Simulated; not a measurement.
# GaAs: the cost of one run

Computed with an electronic-structure code (DFT LDA, scalar-relativistic, plane waves, PAW, unless a step's input says otherwise).

17 further runs of the same task are left out: 1 that didn't finish, 16 set aside as unsound or not needed.

**1. The starting structure**

Symmetry: F-43m, No. 216, cubic system. Conventional cell: a = 5.603 Å, b = 5.603 Å, c = 5.603 Å, α = 90.00°, β = 90.00°, γ = 90.00°. Ga (site symmetry -43m) is surrounded by 4 As at 2.43 Å. As (site symmetry -43m) has 4 Ga at 2.43 Å as nearest neighbours.

Coordinates:

```cif
data_structure
_symmetry_space_group_name_H-M 'P 1'
_symmetry_Int_Tables_number 1
_cell_length_a 3.9618
_cell_length_b 3.9618
_cell_length_c 3.9618
_cell_angle_alpha 60.000
_cell_angle_beta 60.000
_cell_angle_gamma 60.000
_cell_volume 43.97
loop_
_atom_site_label
_atom_site_type_symbol
_atom_site_fract_x
_atom_site_fract_y
_atom_site_fract_z
_atom_site_occupancy
Ga1 Ga 0.00000 0.00000 0.00000 1
As1 As 0.75000 0.75000 0.75000 1
```

This cell was relaxed beforehand with the same method: volume 21.98 Å³/atom, gap on the mesh 0.49 eV.

**2. The scan**

The energy is mapped over volume and the cell's shape.

First coordinate, volume per atom: 7 values from 18.47 to 25.50 Å³. Second coordinate, length along [111] over the lengths across it, relative to the cubic cell: 7 values from 0.886 to 1.128.

Nothing else is relaxed (fractional coordinates fixed). Energies count from the relaxed crystal. Points are written as (first, second).

**3. Grid point (18.47 Å³, 0.886)**

input.yaml reads:

```yaml
crystal:
  lattice:
    - [0.0, 2.7516225966, 2.7516225966]
    - [2.7516225966, 0.0, 2.7516225966]
    - [2.5432330453, 2.5432330453, 0.2083895513]
  atoms:
    - { symbol: Ga, position: [0.0, 0.0, 0.0] }
    - { symbol: As, position: [0.75, 0.75, 0.75] }
basis:
  ecutwfc: 420
kpoints:
  mp_grid: { grid: [12, 12, 12] }
hamiltonian:
  xc: lda
  pseudopotentials: { kind: paw, paw: { folder: soft_1 } }
scf:
  occupations: { method: gaussian, width: 0.05 }
output:
  forces: true
  stress: true
  eigenvalues: true
```

On the command line:

```
$ dft run input.yaml --threads 1 --pin off --max-ram 2048MiB --backend cpu --events-out ev --progress --plain --runs-dir out
```

What time and memory should one allow on 1 thread of Arm Neoverse N1, shared host?

About 26 s, with a peak of 0.4 GiB.
